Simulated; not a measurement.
Runs of the program on TiCo. The structure is cubic, space group Pm-3m (No. 221). Conventional cell: a = 2.986 Å, b = 2.986 Å, c = 2.986 Å, α = 90.00°, β = 90.00°, γ = 90.00°. Co (site symmetry m-3m) is surrounded by 8 Ti at 2.59 Å. Ti (site symmetry m-3m) is surrounded by 8 Co at 2.59 Å. The cell comes from a database or a generator and needn't be the stable form of this composition.

```tsv
spin	fixed moment (μB)	k mesh	gap on the mesh (eV)	pressure (GPa)	moment (μB)
off	-	9 × 9 × 9	none	(b)	-
collinear, ferromagnetic start	4.5	8 × 8 × 8	-	18.8	4.50
non-collinear, random start	-	7 × 7 × 7	none	-7.6	0.82
collinear, ferromagnetic start	-	9 × 9 × 9	none	-8.1	0.71
collinear, ferromagnetic start	1.5	8 × 8 × 8	-	-5.2	1.50
collinear, random start	-	9 × 9 × 9	none	-8.1	0.71
collinear, ferromagnetic start	3.8	8 × 8 × 8	-	(a)	3.80
collinear, ferromagnetic start	2.2	8 × 8 × 8	-	-0.9	2.20
collinear, ferromagnetic start	0.8	8 × 8 × 8	-	-7.3	0.80
collinear, ferrimagnetic start	-	9 × 9 × 9	none	-8.1	0.71
collinear, ferromagnetic start	6.0	8 × 8 × 8	-	37.3	6.00
```

Alike in all rows: task single point; level PBEsol; potentials or basis built-in PAW; cell as given; cutoff (eV) 420; smearing fermi-dirac 0.05 eV.

Q: Estimate the missing entries.

A: (a) 11.9; (b) -9.4.

Caveats: the PAW data sets come from PBE, with cores solved anew for the run's functional, which leaves a small shift of forces and pressure; the total moment is fixed, so each spin has its own Fermi level (some runs); the thresholds are loose for stress (some runs); the pressure on the cell as given is tens of GPa (some runs).

A gap of «none» marks a metal or a gap under the smearing width.

Timing: 11 timed runs behind this (PBEsol single point; inputs of 2 atoms) needed 1 to 9.9 s of wall time each (median 2 s), on 2 threads of Arm Neoverse V2. Launch command: `dft run input.yaml --threads 2 --pin off --max-ram 5632MiB --backend cpu --events-out ev --progress --plain --runs-dir out`. The hosts were shared, so the times are rough. The program was a development build.
